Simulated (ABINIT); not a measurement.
Crystal: YCl.

```
CELL_PARAMETERS angstrom
1.87615 1.08320 9.17500
-1.87615 1.08320 9.17500
0.00000 -2.16639 9.17500
ATOMIC_POSITIONS crystal
Y 0.78317 0.78317 0.78317
Y 0.21683 0.21683 0.21683
Cl 0.61170 0.61170 0.61170
Cl 0.38830 0.38830 0.38830
```

Base run:

- Program: ABINIT 10.8.3 (patched build)
- Functional: PBEsol
- Potentials or basis: PseudoDojo NC SR PBEsol v0.4.1 standard
- Cutoff: 980 eV
- k mesh: 8 × 8 × 8
- Occupations: fermi-dirac, width 0.05 eV
- Spin: no spin polarisation

Its results: band gap on the k mesh none (metal or under the smearing width); pressure -0.6 GPa; largest force 0.146 eV/Å.

Q: The run is repeated on the same cell with these changes: functional from PBEsol to LDA; potentials or basis from PseudoDojo NC SR PBEsol v0.4.1 standard to JTH PAW LDA v2.0; cutoff from 980 eV to 680 eV. What comes out?

A: Band gap on the k mesh none (metal or under the smearing width); pressure -2.5 GPa; largest force 0.223 eV/Å.

Wall-clock times with 4 atoms in the input: LDA band structure, 7.4 min; PBEsol band structure, 10 min. They ran on 4 MPI ranks of Arm Neoverse V2. The times give a sense of scale, and aren't a controlled comparison. The hosts were shared, so the times are rough.
